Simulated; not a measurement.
Write the native input for the program that does the following.

| Quantity | Value |
| --- | --- |
| Task | single point |
| Functional | PBE |
| Potentials or basis | built-in PAW |
| Cutoff | 420 eV (not typed: the program's choice for these potentials) |
| k mesh | 10 × 10 × 10 |
| Occupations | gaussian, width 0.028 eV |
| Spin | no spin polarisation |

GaAs:

```
CELL_PARAMETERS angstrom
-2.47805 2.63170 1.48483
2.47805 -2.63170 1.48483
2.47805 2.63170 -1.48483
ATOMIC_POSITIONS crystal
As 0.95242 0.95242 0.00000
Ga 0.60206 0.10206 0.50000
```

Measurements of this composition are mostly on another form, of space group No. 216.

These files were run (other wordings do the same):

input.yaml

```yaml
crystal:
  lattice:
    - [-2.47805, 2.631704, 1.484833]
    - [2.47805, -2.631704, 1.484833]
    - [2.47805, 2.631704, -1.484833]
  atoms:
    - { symbol: As, position: [0.952416, 0.952416, 0.0] }
    - { symbol: Ga, position: [0.602063, 0.102063, 0.5] }
hamiltonian:
  xc: pbe
  pseudopotentials: { kind: paw }
kpoints:
  mp_grid: { grid: [10, 10, 10] }
scf:
  occupations: { method: gaussian, width: 0.028 }
output:
  forces: true
  stress: true
  eigenvalues: true
```

Potentials or basis: built-in PAW.

The run is started by

```bash
$ dft run input.yaml --threads 2 --pin off --max-ram 5632MiB --backend cpu --events-out ev --progress --plain --runs-dir out
```

Results of the run:

```
Pressure               : -0.1 GPa
Largest force          : 0.009 eV/Å
Band gap on the k mesh : none (metal or under the smearing width)
```

It took 7.1 s on 2 threads of Intel(R) Xeon(R) Platinum 8488C (Sapphire Rapids) (shared host), peak memory 0.47 GiB.
